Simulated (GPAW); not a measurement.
MgB2:

```
CELL_PARAMETERS angstrom
3.08500 0.00000 0.00000
-1.54250 2.67169 0.00000
0.00000 0.00000 3.52300
ATOMIC_POSITIONS crystal
Mg 0.00000 0.00000 0.00000
B 0.66667 0.33333 0.50000
B 0.33333 0.66667 0.50000
```

```yaml
Program: GPAW 26.7.0
Task: relaxation of cell and atoms
Functional: TASK
Potentials_or_basis: GPAW PAW data sets (gpaw-data 1.2.1)
Cutoff: 800 eV
Basis: pw
k_mesh: 7 × 7 × 5
Occupations: fermi-dirac, width 0.05 eV
Spin: no spin polarisation
```

At the start: pressure 10.2 GPa; volume 9.68 Å³/atom.

Question: How do energy, volume and symmetry change on relaxing?

Answer: Over 8 steps the energy falls by 21.2 meV/atom and the volume is 10.36 Å³/atom (+7.0 %); space group P6/mmm (No. 191, to 0.05 Å).

Step by step:
```csv
step,energy change (eV),largest force (eV/Å),pressure (GPa),volume (Å³)
1,0.0000,0.0000,10.17,29.04
2,-0.0154,0.0000,8.66,29.29
3,-0.0618,0.0000,0.42,30.90
4,-0.0624,0.0000,0.02,31.00
5,-0.0632,0.0000,-0.37,31.11
6,-0.0637,0.0000,-0.38,31.14
7,-0.0637,0.0000,-0.14,31.10
8,-0.0637,0.0000,-0.02,31.07
```

Final structure:
```
Mg B
1.0
     3.14673    0.00000    0.00000
    -1.57336    2.72514    0.00000
     0.00000    0.00000    3.62299
Mg B
1 2
Direct
  0.00000 0.00000 0.00000
  0.66667 0.33333 0.50000
  0.33333 0.66667 0.50000
```

Caveat: the real-space grid changes only in steps as the cell moves; the PAW data sets were made with another functional, which shifts forces and pressure a little.

Timing: the TASK cell relaxation behind this (3 atoms in its input) took 5.1 min of wall time on one thread of Intel Xeon Platinum 8488C (Sapphire Rapids). The host was shared, so the time is rough.
